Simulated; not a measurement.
Te2Au: computed properties

The calculation used an electronic-structure code, DFT r2SCAN, scalar-relativistic, plane waves, PAW.

Cutoff 500 eV; k points 12×12×8 on the computed 3-atom cell (Γ-centred); Gaussian smearing, width 0.10 eV; no spin polarisation.

The structure is relaxed at this level of theory with its symmetry kept. Whether it is the stable form of this composition wasn't checked.

Symmetry: P-3m1, No. 164, trigonal system. The conventional cell has a = 4.189 Å, b = 4.189 Å, c = 5.176 Å, α = 90.00°, β = 90.00°, γ = 120.00°. Around Te (site symmetry 3m) lie 3 Au at 2.84 Å and 3 Te at 3.26 Å. Au (site symmetry -3m) is surrounded by 6 Te at 2.84 Å.

```json
{
  "Volume per atom": "26.22 Å³",
  "Formation energy from the elements' standard states (uncorrected)": "-0.050 eV/atom",
  "Generalised Kohn–Sham band gap": "none (metal)",
  "Density of states at the Fermi level": "1.19 states/eV per cell",
  "Löwdin character within 0.5 eV of the Fermi level": "Te 5p 77 %, Au 5d 13 %, unprojected 4 %",
  "Bulk modulus": "72 GPa",
  "Its pressure derivative": "5.6",
  "Bader charges (e)": "Te (2 in the cell) 0.13, Au (1 in the cell) -0.27"
}
```

Spin-orbit coupling is left out, which matters for the bands of heavy elements.

Cost: 9 runs of about 14 core-minutes in all, on Intel Xeon Platinum 8488C (Sapphire Rapids) (shared hosts).